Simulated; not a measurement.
Here is a calculation.

File input.yaml:

```yaml
crystal:
  lattice:
    - [3.593, 0.0, 0.0]
    - [0.0, 3.593, 0.0]
    - [0.0, 0.0, 3.593]
  atoms:
    - { symbol: Ni, position: [0.5, 0.5, 0.0] }
    - { symbol: Ni, position: [0.5, 0.0, 0.5] }
    - { symbol: Ni, position: [0.0, 0.5, 0.5] }
    - { symbol: Mn, position: [0.0, 0.0, 0.0] }
hamiltonian:
  xc: pbesol
  pseudopotentials: { kind: paw }
magnetization:
  spin_polarized: true
  initial_magnetization: 0.0
  spin_locking: { lock_magnetization: hard }
kpoints:
  mp_grid: { grid: [6, 6, 6] }
scf:
  occupations: { method: fermi_dirac, width: 0.05 }
  lower_state_search: "off"
output:
  forces: true
  stress: true
  eigenvalues: true
  write_density: true
  write_potential: true
  elf: true
  volumetric_format: npy
```

Potentials or basis: built-in PAW.

Launch:

```console
$ dft run input.yaml --threads 2 --pin off --max-ram 5632MiB --backend cpu --events-out ev --progress --plain --runs-dir out
```

Predict the pressure.

-22.1 GPa.

Caveat: the total moment is fixed, so each spin has its own Fermi level; the PAW data sets come from PBE, with cores solved anew for the run's functional, which leaves a small shift of forces and pressure; the thresholds are loose for stress.

Run time: the PBEsol single point behind this (4 atoms in its input) needed 2.5 s (wall time) on 2 threads of Arm Neoverse V2, with a peak memory of 0.35 GiB. The host was shared, and the program was a development build.
